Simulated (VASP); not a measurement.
Crystal: NbRh.

```
CELL_PARAMETERS angstrom
4.51000 0.00000 0.00000
0.00000 2.81300 0.00000
0.00000 0.00000 4.80800
ATOMIC_POSITIONS crystal
Rh 0.75000 0.50000 0.32800
Rh 0.25000 0.50000 0.67200
Nb 0.75000 0.00000 0.81800
Nb 0.25000 0.00000 0.18200
```

Base run:

| Item | Value |
| --- | --- |
| Program | VASP 6.6.1 |
| Functional | r2SCAN |
| Potentials or basis | VASP PAW PBE potentials, release 64 (Rh_pv, Nb_sv) |
| Cutoff | 520 eV |
| k mesh | 5 × 7 × 5 |
| Occupations | fermi-dirac, width 0.05 eV |
| Spin | no spin polarisation |

Its results: band gap on the k mesh none (metal or under the smearing width); pressure 6.9 GPa; largest force 0.751 eV/Å.

Question: The run is repeated on the same cell with these changes: hubbard terms from none to Nb d U = 3 eV, Rh d U = 3 eV. What comes out?

Answer: Band gap on the k mesh none (metal or under the smearing width); pressure 9.4 GPa; largest force 0.869 eV/Å.

Caveats: the PAW data sets were made with another functional, which shifts forces and pressure a little; U without spin polarisation on a metal has little footing (some runs); the U is typed as a test and isn't derived for this compound (some runs).

Wall time of the runs with 4 atoms in the input: r2SCAN single point, 6.2 min; r2SCAN+U single point, 7.1 min. They ran on one MPI rank of Intel Xeon Platinum 8375C (Ice Lake). Launch command: `mpirun -np 1 vasp_std > vasp.out`. Each time covers all that its run computed. The hosts were shared, so the times are rough.
